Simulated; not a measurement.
**Sr5Al9: relaxing cell and atoms**

The start is Sr5Al9, a crystal from a database, its volume scaled a little. Where does it settle when we relax cell and atoms, and what is it like there?

Method: DFT, PBE, no spin polarisation, plane waves, PAW.

## 1. The structure

Symmetry: R-3m, No. 166, trigonal system. The conventional cell has a = 5.847 Å, b = 5.847 Å, c = 35.502 Å, α = 90.00°, β = 90.00°, γ = 120.00°. Around Al (site symmetry 3m) lie 3 Al at 2.70 Å. Around Al (site symmetry -3m) lie 6 Al at 2.91 Å. Al (site symmetry m) has 6 Al at 2.70 to 3.00 Å as nearest neighbours. Around Sr (site symmetry 3m) lie 12 Al at 3.35 to 3.43 Å and 4 Sr at 3.56 to 3.57 Å. Sr (site symmetry -3m) is surrounded by 12 Al at 3.70 to 3.94 Å and 6 Sr at 3.81 Å. Sr (site symmetry 3m) is surrounded by 10 Al at 3.28 to 3.44 Å and 1 Sr at 3.56 Å.

The coordinates stand in the input below.

The first density is read from a saved solution for the starting cell.

## 2. The walk to rest

File input.yaml:

```yaml
crystal:
  lattice:
    - [5.846754, 0.0, 0.0]
    - [-2.923377, 5.063442, 0.0]
    - [-2.923377, 1.687814, 11.834015]
  atoms:
    - { symbol: Al, position: [0.124, 0.876, 0.372] }
    - { symbol: Al, position: [0.876, 0.124, 0.628] }
    - { symbol: Al, position: [0.0, 0.0, 0.0] }
    - { symbol: Al, position: [0.237, 0.763, 0.1974] }
    - { symbol: Al, position: [0.237, 0.2766, 0.1974] }
    - { symbol: Al, position: [0.7234, 0.763, 0.1974] }
    - { symbol: Al, position: [0.763, 0.237, 0.8026] }
    - { symbol: Al, position: [0.2766, 0.237, 0.8026] }
    - { symbol: Al, position: [0.763, 0.7234, 0.8026] }
    - { symbol: Sr, position: [0.3169, 0.6831, 0.9507] }
    - { symbol: Sr, position: [0.6831, 0.3169, 0.0493] }
    - { symbol: Sr, position: [0.5, 0.5, 0.5] }
    - { symbol: Sr, position: [0.2165, 0.7835, 0.6495] }
    - { symbol: Sr, position: [0.7835, 0.2165, 0.3505] }
  symmetry: { tolerance: 0.0003 }
kpoints:
  mp_grid: { grid: [4, 4, 4], shift: [0, 0, 0] }
magnetization:
  spin_polarized: false
scf:
  occupations: { method: fermi_dirac }
  lower_state_search: "off"
hamiltonian:
  pseudopotentials: { kind: paw }
  xc: pbe
basis:
  ecutwfc: 420
  fft_grid_basis: typed
relax:
  max_steps: 80
  cell: { p_target: 0.0 }
output:
  forces: true
  stress: true
  eigenvalues: true
  populations: true
  elf: true
  write_potential: true
  volumetric_format: npy
  dos:
    e_range: [-12, 8]
    de: 0.05
    projected: { site_lists: { Al: [Al], Sr: [Sr] } }
  bader: false
checkpoint:
  read: saved_state
```

Command:

```console
$ dft run input.yaml --threads 2 --pin off --max-ram 3584MiB --backend cpu --events-out ev --progress --plain --runs-dir out
```

Standard output, cut to the lines that bear on the results:

```text
Warning: crystal.lattice misses the space group found at crystal.symmetry.tolerance 3.0e-4 in a digit that the deck types, which is why this is a warning: making the lattice exact moves one of its numbers by a whole unit of that number's last typed decimal, or more. The operation that it [...]
Warning: checkpoint.read: basis.xc_grid differs: saved 1, current 2 (points along each axis for each point of the dense box; where the key is left out runs that use forces, runs that use the stress, dielectric runs by a finite field, finite-displacement phonons, runs of [...]
Warning: RAYON_NUM_THREADS=2 ignored (pool sized by the plan → 2); use --threads N
[...]
Pseudopotentials: kind: paw
Pseudopotential: Al, paw, valence charge 3, recommended cutoff 420 eV (normal), Al.paw
Pseudopotential: Sr, paw, valence charge 10, recommended cutoff 420 eV (normal), Sr.paw
Functional definition: PBE
[...]
Crystal: 14 atoms, lattice volume = 350.342 Å³
Basis set: ecut = 420 eV, 6837 PW (Γ), exchange–correlation on 80×80×180 points (8 copies of the dense FFT grid, shifted against one another)
Bands: 53, of which v1, the nominal top of the filled ones, is band 39 counted from 1 (38 counted from 0)
Symmetry: 12 space group operations
Space group: R-3m (ITA 166), of the structure as read, at distance tolerance 2.1e-3 Å
k-points: 13 of 64
[...]
SCF iter   1: F=—  HF=-22562.479871 eV  |F-HF|=—  |Δ(HF+E_count)|=         —  Δρ=3.51e-4  dr2=5.84e-4  ethr=1.77e-6  ⟨swp⟩=2.8  Hψ=6121  notcnv=0
[...]
relax step   1: F+E_penalty+E_count = -22562.48008945 eV  Δ(F+E_penalty+E_count) = +0.000e0 eV  max|allowed force component| = 1.070e-1 eV/Å  Δτ_max = 0.0000 Å  P = +0.734 GPa  Ω = 350.342 Å³  (5 SCF iters, dr2 threshold 1.00e-7 eV, accepted)
[...]
relax step   2: F+E_penalty+E_count = -22562.49464218 eV  Δ(F+E_penalty+E_count) = -1.455e-2 eV  max|allowed force component| = 5.768e-2 eV/Å  Δτ_max = 0.0274 Å  P = -0.116 GPa  Ω = 357.012 Å³  energy of the carried Pulay correction = -1.203e-3 eV  (5 SCF iters, dr2 threshold 1.40e-6 eV, accepted)
[...]
SCF iter   5: F=-22562.496373 eV  HF=-22562.496373 eV  |F-HF|=2.93e-8  |Δ(HF+E_count)|=   1.25e-8  Δρ=2.78e-6  dr2=4.35e-8  ethr=2.70e-10  ⟨swp⟩=13.5  Hψ=5433  notcnv=0
[...]
```

## 3. More of the same log

The log, continued:

```text
relax step   3: F+E_penalty+E_count = -22562.49637267 eV  Δ(F+E_penalty+E_count) = -1.730e-3 eV  max|allowed force component| = 4.391e-3 eV/Å  Δτ_max = 0.0100 Å  P = -0.001 GPa  Ω = 356.044 Å³  energy of the carried Pulay correction = -1.030e-3 eV  (5 SCF iters, dr2 threshold 2.08e-7 eV, accepted)
Initial wavefunctions: pseudopotential atomic-orbital guess (no wavefunctions were taken with the density)
iter 1 solved again at ethr=8.40e-7 eV; its pass at ethr=3.10e-3 eV (dr2=6.46e-4 eV) is discarded
SCF iter   1: F=—  HF=-22562.497449 eV  |F-HF|=—  |Δ(HF+E_count)|=         —  Δρ=1.08e-5  dr2=1.25e-7  ethr=8.40e-7  ⟨swp⟩=3.2  Hψ=6284  notcnv=0
eigensolver tolerance schedule: the retry pair's looser diagonalisation over-reported the residual by 5188.00 of it (diagonalisation noise at an unbounded share of the residual, at the tolerance the schedule requests for it); recorded, not acted on — ethr = c·dr2/N_el stays at c = 1.0e-1
preconditioner: auto → Kerker (q_TF=auto, 2.114 Å⁻¹)  [metal: Δε(μ)=0.092 eV  Ē_g=4.903 eV  σ=0.100 eV  W_gap=0.23  n_scr=42 (ndim 8)  ℏωp=12.0 eV  f_vac=0.000  D(μ)=5.47/eV (n_scr^D=30)]
SCF iter   2: F=—  HF=-22562.497493 eV  |F-HF|=—  |Δ(HF+E_count)|=   4.32e-5  Δρ=5.55e-6  dr2=2.52e-8  ethr=1.62e-10  ⟨swp⟩=3.9  Hψ=1840  notcnv=0
SCF iter   3: F=—  HF=-22562.497493 eV  |F-HF|=—  |Δ(HF+E_count)|=   1.80e-7  Δρ=1.85e-6  dr2=5.60e-9  ethr=3.28e-11  ⟨swp⟩=2.2  Hψ=1062  notcnv=0
SCF iter   4: F=—  HF=-22562.497493 eV  |F-HF|=—  |Δ(HF+E_count)|=   2.04e-8  Δρ=2.21e-7  dr2=6.54e-10  ethr=7.27e-12  ⟨swp⟩=2.2  Hψ=1006  notcnv=0
SCF iter   5: F=-22562.497493 eV  HF=-22562.497493 eV  |F-HF|=3.64e-12  |Δ(HF+E_count)|=  4.00e-11  Δρ=6.14e-8  dr2=1.50e-11  ethr=1.00e-12  ⟨swp⟩=11.5  Hψ=4131  notcnv=0
SCF 4 converged in 5 iterations: F = -22562.497493 eV  dr2 = 1.50e-11
relax step   4: F+E_penalty+E_count = -22562.49749282 eV  Δ(F+E_penalty+E_count) = -1.120e-3 eV  max|allowed force component| = 4.451e-3 eV/Å  Δτ_max = 0.0000 Å  P = +0.004 GPa  Ω = 356.044 Å³  stress off target by 3.97e-3 GPa  SCF on the basis re-selected at this cell (its energy is not comparable with the rows above)  (5 SCF iters)
basis re-selected at this cell: Δ(F+E_penalty+E_count) = -1.120e-3 eV, ΔP = +0.005 GPa vs the last step (what re-selecting the basis moved, of the pressure what is left beyond the Pulay correction that the steps carried, after the strain that the cell walked since its last selection, with what the two solves' SCF thresholds leave and, on support functions, any second-order correction that the steps lacked; it is no measure of the basis error at this ecutwfc). This SCF's stress stands 3.97e-3 GPa from its target on what of the cell is left free (relax.cell.stress_tol is 5.00e-2 GPa) and its largest allowed force component is 4.45e-3 eV/Å (relax.f_tol is 1.00e-2 eV/Å): within both
SCF converged after 5 iterations
Free energy (F): -22562.497493 eV
Harris-Foulkes:  -22562.497493 eV  (|F-HF|=3.64e-12)
Internal energy: -22562.316297 eV  (E = F + TS)
E sigma→0 (E₀):  -22562.406895 eV
Entropy (-TS):   -0.181196 eV (-12.943 meV/atom)
Fermi energy:    7.031659 eV
--- Per-component energies (eV) ---
  E_band       = -450.137853
  E_kinetic    = 1419.388155
  E_local      = -3555.637865  (includes V_loc(G=0)·N_el)
  E_nonlocal   = 1104.244480
  E_hartree    = 939.940260
  E_xc         = -1217.453047
  E_vxc        = -1062.082999  (∫ρ·V_xc dr)
  E_paw        = -17679.399127  (= ΣΔE_a)
  E_vpaw       = -235.930139  (= ΣTr[D̂ρ^β])
  E_aug_tail   = -0.000025  (compensation charges beyond the density's cutoff)
  E_ewald      = -3573.399128
  E_smearing   = -0.181196  (= −TS)
  E_closure    = 0.000000  (closes the sum)
  Σ components = -22562.497493   (vs F -22562.497493, Δ=0.00e0)
--- Forces (eV/Å), atoms counted from 1 ---
  atom   1  Al     0.00000000     0.00000000     0.00007820
  atom   2  Al     0.00000000    -0.00000000    -0.00007820
  atom   3  Al    -0.00000000    -0.00000000     0.00000000
  atom   4  Al    -0.00196882     0.00113670    -0.00445117
  atom   5  Al     0.00000000    -0.00227340    -0.00445117
  atom   6  Al     0.00196882     0.00113670    -0.00445117
  atom   7  Al     0.00196882    -0.00113670     0.00445117
  atom   8  Al    -0.00196882    -0.00113670     0.00445117
  atom   9  Al    -0.00000000     0.00227340     0.00445117
  atom  10  Sr     0.00000000    -0.00000000     0.00264706
  atom  11  Sr    -0.00000000     0.00000000    -0.00264706
  atom  12  Sr     0.00000000     0.00000000     0.00000000
  atom  13  Sr    -0.00000000    -0.00000000    -0.00093518
  atom  14  Sr     0.00000000     0.00000000     0.00093518
  max |Σ_I F_I| component: 1.79e-17 eV/Å
--- Stress (GPa, compression-positive) ---
        0.003965       0.000000       0.000000
        0.000000       0.003965       0.000000
        0.000000       0.000000       0.002610
  P = ⅓ Tr σ = 0.0035 GPa (0.035 kbar)
--- Band table (eV; the first three rows and the last of 13) ---
  k-point 0: bands = ["-29.0970", "-28.3192", "-28.3184", "-28.1377", "-28.0735", "-11.1315", "-11.1315", "-11.0800", "-10.5276", "-10.5186", "-10.4054", "-10.4054", "-10.3719", "-10.3719", "-10.3526", "-10.3526", "-10.1655", "-10.1636", "-10.0628", "-10.0628", "-1.1880", "-0.5924", "1.2613", "2.8670", "3.1463", "3.7391", "3.7391", "4.0669", "4.0669", "4.1430", "4.3241", "5.4923", "5.4923", "5.7464", "5.7464", "5.9026", "5.9026", "6.3729", "6.4161", "6.4161", "6.9805", "7.9428", "7.9428", "8.4440", "8.5903", "9.2538", "9.3522", "9.5908", "9.5908", "10.0445", "10.0445", "10.2450", "10.2450"]
  k-point 1: bands = ["-29.0970", "-28.3191", "-28.3185", "-28.1377", "-28.0735", "-11.1315", "-11.1315", "-11.0800", "-10.5335", "-10.5122", "-10.4021", "-10.4021", "-10.3795", "-10.3795", "-10.3483", "-10.3483", "-10.1703", "-10.1593", "-10.0628", "-10.0628", "-1.1560", "-0.6559", "1.4134", "2.5606", "3.2171", "3.7189", "3.7189", "3.9655", "4.1046", "4.1046", "4.8076", "5.4989", "5.4989", "5.7207", "5.7207", "5.7602", "5.7602", "6.1397", "6.6804", "6.6804", "7.2366", "7.7799", "7.7799", "7.8995", "8.8286", "8.9746", "9.3788", "9.5145", "9.5145", "9.8965", "9.8965", "10.4103", "10.4103"]
  k-point 2: bands = ["-29.0970", "-28.3189", "-28.3186", "-28.1377", "-28.0735", "-11.1315", "-11.1315", "-11.0800", "-10.5370", "-10.5082", "-10.3952", "-10.3952", "-10.3893", "-10.3893", "-10.3454", "-10.3454", "-10.1728", "-10.1573", "-10.0629", "-10.0629", "-1.1159", "-0.7252", "1.6375", "2.2427", "3.2444", "3.7017", "3.7017", "3.9045", "4.1405", "4.1405", "5.4316", "5.5060", "5.5060", "5.6252", "5.6252", "5.6331", "5.7390", "5.7390", "6.9646", "6.9646", "7.5460", "7.5460", "7.6486", "7.6611", "8.3880", "8.6871", "9.4395", "9.4395", "9.8342", "9.8342", "9.8387", "10.4836", "10.4836"]
  k-point 12: bands = ["-29.0965", "-28.3191", "-28.3188", "-28.1163", "-28.0949", "-11.1417", "-11.1412", "-11.0905", "-10.5265", "-10.5199", "-10.4313", "-10.4064", "-10.3877", "-10.3784", "-10.3679", "-10.3120", "-10.2417", "-10.1164", "-10.0689", "-10.0153", "-0.3435", "-0.0045", "1.1975", "1.3543", "2.0113", "2.8300", "3.0134", "3.1723", "4.6196", "5.0895", "5.1142", "5.5889", "5.7540", "5.8543", "6.1056", "6.2977", "6.4114", "6.6911", "7.0895", "7.4103", "8.0484", "8.3067", "8.5634", "8.6328", "8.6760", "9.1274", "9.2330", "9.3810", "9.4735", "9.5788", "9.7384", "9.9625", "10.0264"]
--- Relaxed structure (3 steps of the walk, 3 accepted, 1 SCFs on fresh bases) ---
  F+E_penalty+E_count = -22562.49749282 eV   max|allowed force component| = 4.451e-3 eV/Å   (the final SCF, on the basis selected at the relaxed cell)
  cell:  # Å, volume = 356.0445 Å³
    - [5.883293100015003, -1.2998059741480077e-18, -8.810886875716131e-19]
    - [-2.9416465500075013, 5.095081282522695, -4.944220549288266e-17]
    - [-2.9416465500075013, 1.6983604275075648, 11.87770835179977]
  atoms:
    - { symbol: Al, position: [0.12403480734924346, 0.8759651926507569, 0.37210442204773] }
    - { symbol: Al, position: [0.8759651926507567, 0.12403480734924338, 0.6278955779522699] }
    - { symbol: Al, position: [-1.5840408846474687e-20, -4.043271625250126e-20, -2.094112939904657e-20] }
    - { symbol: Al, position: [0.23622344317762986, 0.7637765568223703, 0.19760520483430571] }
    - { symbol: Al, position: [0.23622344317762983, 0.27484168152095395, 0.19760520483430571] }
    - { symbol: Al, position: [0.7251583184790463, 0.7637765568223703, 0.19760520483430571] }
    - { symbol: Al, position: [0.7637765568223704, 0.2362234431776299, 0.8023947951656942] }
    - { symbol: Al, position: [0.2748416815209539, 0.2362234431776299, 0.8023947951656942] }
    - { symbol: Al, position: [0.7637765568223704, 0.7251583184790464, 0.8023947951656942] }
    - { symbol: Sr, position: [0.31641148162509075, 0.6835885183749097, 0.9492344448752716] }
    - { symbol: Sr, position: [0.6835885183749095, 0.3164114816250906, 0.05076555512472832] }
    - { symbol: Sr, position: [0.5000000000000001, 0.5000000000000001, 0.5] }
    - { symbol: Sr, position: [0.21678616363846612, 0.7832138363615343, 0.6503584909153979] }
    - { symbol: Sr, position: [0.7832138363615341, 0.21678616363846606, 0.349641509084602] }
--- Löwdin populations: 14 sites ---
  site symbol       q [e]
     0     Al      4.0715
     1     Al      4.0715
     2     Al      3.6118
     3     Al      3.6209
     4     Al      3.6209
     5     Al      3.6209
     6     Al      3.6209
     7     Al      3.6209
     8     Al      3.6209
     9     Sr      8.3251
    10     Sr      8.3251
    11     Sr      8.5119
    12     Sr      8.3806
    13     Sr      8.3806
  spilling = 0.020737 (of n_electrons = 77.000000)
```

It took 81 s on 2 threads of Arm Neoverse N1, shared host; peak memory 0.73 GiB.

Relaxation path:

| step | energy from step 1 (eV/cell) | largest force component (eV/Å) | pressure (GPa) | volume (Å³) |
| --- | --- | --- | --- | --- |
| 1 | 0.0000 | 0.1070 | 0.73 | 350.34 |
| 2 | -0.0146 | 0.0577 | -0.12 | 357.01 |
| 3 | -0.0163 | 0.0044 | 0.00 | 356.04 |
| 4 | -0.0174 | 0.0045 | 0.00 | 356.04 |

Step 1 is the start. Step 4 repeats the geometry before on a plane-wave basis chosen anew for that cell, so the energy can jump there without any move; the table keeps such jumps.

| input's cell | before | after | change |
| --- | --- | --- | --- |
| a (Å) | 5.847 | 5.883 | +0.6 % |
| b (Å) | 5.847 | 5.883 | +0.6 % |
| c (Å) | 12.306 | 12.354 | +0.4 % |
| α (°) | 76.26 | 76.22 | -0.03° |
| β (°) | 103.74 | 103.78 | +0.03° |
| volume (Å³/atom) | 25.02 | 25.43 | +1.6 % |

The largest move, 0.02 Å, apart from the change of the cell, is shared by several atoms, Sr11 among them.

## 4. Total and projected density of states

Counts of states in windows (eV from the Fermi level; tetrahedra), total and projected:

| from | to | total | Al s | Al p | Sr s |
| --- | --- | --- | --- | --- | --- |
| -8.0 | -7.0 | 3.33 | 1.92 | 1.00 | 0.35 |
| -7.0 | -6.0 | 0.57 | 0.31 | 0.24 | 0.01 |
| -6.0 | -5.0 | 4.63 | 2.18 | 2.01 | 0.32 |
| -5.0 | -4.0 | 2.52 | 1.03 | 1.24 | 0.18 |
| -4.0 | -3.0 | 4.85 | 2.15 | 2.33 | 0.18 |
| -3.0 | -2.0 | 4.89 | 0.94 | 3.19 | 0.55 |
| -2.0 | -1.0 | 8.02 | 0.61 | 6.49 | 0.39 |
| -1.0 | 0.0 | 8.08 | 0.82 | 6.01 | 0.36 |
| 0.0 | 1.0 | 5.77 | 0.47 | 3.34 | 0.34 |
| 1.0 | 2.0 | 8.52 | 1.17 | 2.84 | 1.13 |

The bands computed are complete only to about 2.9 eV above the Fermi level.

## 5. Atomic charges

Gathered by element (positive charge: electrons given up): Löwdin charges also hold the electrons that the projection spills.

| element | atoms | Löwdin charge (e) |
| --- | --- | --- |
| Al | 9 | -1.07 to -0.61 |
| Sr | 5 | +1.49 to +1.67 |

The Löwdin projection spills 2.1 % of the electrons and depends on the orbitals chosen; where it disagrees with Bader's partition, neither is an observable.

## 6. Maps of the fields

Maps in the plane spanned by a and b at height 0.198 along c (axes of the input's cell), one cell: a runs left to right (18 points from zero), b bottom to top (18 points), 120° apart. Near the nuclei they are pseudo-fields.

Valence density. Ten steps from '0' (0.05 e/Å³) to '9' (0.22 e/Å³), finer at the low end (step k begins (100^(k/10) - 1)/99 of the way up):
```
988999999888999999
989998899999998899
999866799999866799
999655799999655899
998656999998557999
998779999998789998
999999999999999888
899999999999998778
889999999999877667
789999999998765556
789998899987643356
899865799876421356
899655899764200357
898657998753102467
998789987653334578
999999987655556778
999999888766677889
999999998877888999
```

ELF. Ten even steps from '0' (0.00) to '9' (0.81):
```
544577789999987776
445642379999952355
556200079999300046
674045189995022166
772050488871140577
773014776762015877
887788766787778767
899998667899987656
799998778999875446
799997689998642235
799951279986310124
799301079863100014
885024178741000025
872020587520000136
873015876421001257
775467765432123567
765667776654456777
654567788777788877
```

Atoms within 0.2 Å of the plane, in fractions of a and b: Al at (0.24, 0.76), Al at (0.24, 0.27), Al at (0.73, 0.76).

Scans along the contacts give these minima of the density:

| contact | length (Å) | minimum at (fraction) | density (e/Å³) | ELF |
| --- | --- | --- | --- | --- |
| Al1–Al4 | 2.704 | none clear | – | – |
| Sr13–Al1 | 3.305 | none clear | – | – |
| Sr10–Sr13 | 3.550 | 0.50 | 0.049 | 0.03 |

## 7. Summary of results

| quantity | value |
| --- | --- |
| moves | 2 |
| energy gained | 1.2 meV/atom |
| largest move | 0.02 Å (Sr) |
| space group (0.01 Å), before / after | R-3m / R-3m |
| cell | a = 5.883 Å, b = 5.883 Å, c = 12.354 Å, α = 76.22°, β = 103.78°, γ = 120.00° |
| volume | 25.43 Å³/atom (+1.6 %) |
| pressure at the end | 0.00 GPa |
| formation energy (elements from separate runs) | -0.27 eV/atom |
| character | metal |
| density of states, mean within 0.25 eV of the Fermi level | 5.9 per eV per cell |

The volume grew by 1.6 %, and the largest move of an atom is 0.02 Å apart from the change of the cell; the energy fell by 1.2 meV per atom. With 12 symmetry operations imposed, the end may be a saddle point towards distortions that break them. The cell is metallic; within 0.25 eV of the Fermi level the density of states averages 5.9 per eV per cell, mostly Al p (65 %). Against the elements' reference phases (Al fcc, Sr fcc; separate runs with the same functional) the formation energy is -0.27 eV per atom, which says nothing yet of rival compounds.

Limits of this run: the k mesh is coarse for a cell without a gap.
